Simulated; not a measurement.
MoPt: the effect of functional

Crystal: MoPt.

```xyz
2
Lattice="2.8402 0.0000 0.0000 -1.4201 2.4597 0.0000 0.0000 0.0000 4.5571" Properties=species:S:1:pos:R:3 pbc="T T T"
Pt    0.0000    1.6398    2.2785
Mo    1.4201    0.8199    0.0000
```

The cell comes from a database or a generator and needn't be the stable form of this composition.

The cell isn't the ideal one: volume scaled by 1.02.

Alike in all runs:

| Quantity | Value |
| --- | --- |
| Program | unnamed code |
| Task | single point |
| Potentials or basis | all-electron LAPW, scalar-relativistic |
| Basis error allowed | 0.001 eV/atom |
| k mesh | 11 × 11 × 6 |
| Occupations | fermi-dirac, width 0.05 eV |
| Spin | no spin polarisation |

| functional | cutoff | pressure (GPa) |
| --- | --- | --- |
| LDA | 255 eV (chosen from the basis error) | -20.1 |
| PBEsol | 256 eV (chosen from the basis error) | ? |
| r2SCAN | 256 eV (chosen from the basis error) | -11.3 |

**Question.** What does the run with functional PBEsol give?

**Answer.** Pressure -15.4 GPa.

Wall time of the runs with 2 atoms in the input: LDA single point, 95 s; PBEsol single point, 96 s; r2SCAN single point, 1.8 min. They ran on one thread of Arm Neoverse N1. The times give a sense of scale, and aren't a controlled comparison. The hosts were shared with other jobs. The program was a development build.
